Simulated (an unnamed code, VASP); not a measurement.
## AlP in VASP and in the unnamed code

```
Al P
1.0
     0.00000    2.73926    2.73926
     2.73926    0.00000    2.73926
     2.73926    2.73926    0.00000
Al P
1 1
Cartesian
  0.0000 0.0000 0.0000
  1.3696 1.3696 1.3696
```

Alike in both runs: functional r2SCAN; k mesh 8 × 8 × 8; occupations gaussian, width 0.02 eV; no spin polarisation.

The unnamed code relaxed the structure, and its values are those at the end. VASP's run is a single point on that final structure, the one shown.

|  | VASP | unnamed code |
| --- | --- | --- |
| version | VASP 6.6.1 | unnamed code |
| potentials or method | VASP PAW PBE potentials, release 64 (Al, P) | scalar-relativistic, plane waves, PAW |
| plane-wave cutoff (eV) | 520 | 500 |
| valence electrons in the cell | 8 | 8 |

|  | VASP | unnamed code | unnamed code less VASP |
| --- | --- | --- | --- |
| gap on the k mesh at the Fermi level (eV) | 1.93 | 1.93 | -0.002 |
| least direct gap on the mesh (eV) | 3.91 | 3.91 | -0.001 |
| pressure (GPa) | -0.3 | 0.0 | +0.31 |

Caveats: the PAW data sets were made with another functional, which shifts forces and pressure a little (VASP). A k mesh can miss the band edges. r2SCAN opens gaps a little over a GGA but as a rule still falls short of measured ones.

Time and hardware:

- unnamed code: 10 s of wall time on 1 thread of an Intel Xeon Platinum 8375C (Ice Lake), started by `dft run input.yaml --threads 1 --pin off --max-ram 2560MiB --backend cpu --events-out ev --progress --plain --runs-dir out`.

Each run was timed once on a shared host, so it is rough. The unnamed code's time covers its whole relaxation, of 4 steps. The unnamed code was a development build. These times show the scale of the cost.
